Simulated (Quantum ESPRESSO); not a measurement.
Set up this calculation in Quantum ESPRESSO 7.5, as the native input.

```yaml
Task: single point
Functional: PBE0
Potentials_or_basis: SG15 PBE 1.2
Cutoff: 762 eV
Density_cutoff: 3048 eV
k_mesh: 6 × 6 × 6
Occupations: fixed
Spin: no spin polarisation
q_mesh_for_exact_exchange: 6 × 6 × 6
Cutoff_for_exact_exchange: 1523.84 eV
Mixing_beta: 0.5
Most_SCF_iterations: 120
SCF_threshold: 1e-07 Ry
```

PbS (Galena):

```
Pb S
1.0
     0.00000    2.96575    2.96575
     2.96575    0.00000    2.96575
     2.96575    2.96575    0.00000
Pb S
1 1
Direct
  0.00000 0.00000 0.00000
  0.50000 0.50000 0.50000
```

One way to write it, as run:

pw.in

```
&CONTROL
  calculation = 'scf'
  prefix = 'pwscf'
  outdir = './tmp'
  pseudo_dir = './pseudo'
  tprnfor = .true.
  disk_io = 'nowf'
/
&SYSTEM
  ibrav = 0
  nat = 2
  ntyp = 2
  ecutwfc = 56
  nbnd = 14
  input_dft = 'pbe0'
  occupations = 'fixed'
  nqx1 = 6
  nqx2 = 6
  nqx3 = 6
  ecutfock = 112
/
&ELECTRONS
  conv_thr = 1d-07
  electron_maxstep = 120
  mixing_beta = 0.5
  adaptive_thr = .true.
/
ATOMIC_SPECIES
Pb   207.2000 Pb_ONCV_PBE-1.2.upf
S     32.0600 S_ONCV_PBE-1.2.upf
CELL_PARAMETERS angstrom
   0.0000000000    2.9657500000    2.9657500000
   2.9657500000    0.0000000000    2.9657500000
   2.9657500000    2.9657500000    0.0000000000
ATOMIC_POSITIONS crystal
Pb     0.0000000000    0.0000000000    0.0000000000
S      0.5000000000    0.5000000000    0.5000000000
K_POINTS automatic
6 6 6 0 0 0
```

Potentials or basis: SG15 PBE 1.2.

Command:

```console
$ OMP_NUM_THREADS=1 mpirun -n 4 pw.x -nk 4 -in pw.in > pw.out
```

It gave:

```json
{
 "Band gap on the k mesh": "1.33 eV, direct"
}
```

Caveat: spin-orbit coupling is left out, which as a rule narrows the gap of such compounds by several tenths of an eV.

Wall time 4.3 min on 4 MPI ranks on AMD EPYC 9R45 96-Core Processor (Zen 5), on a shared host, peak memory 4 GiB a rank.
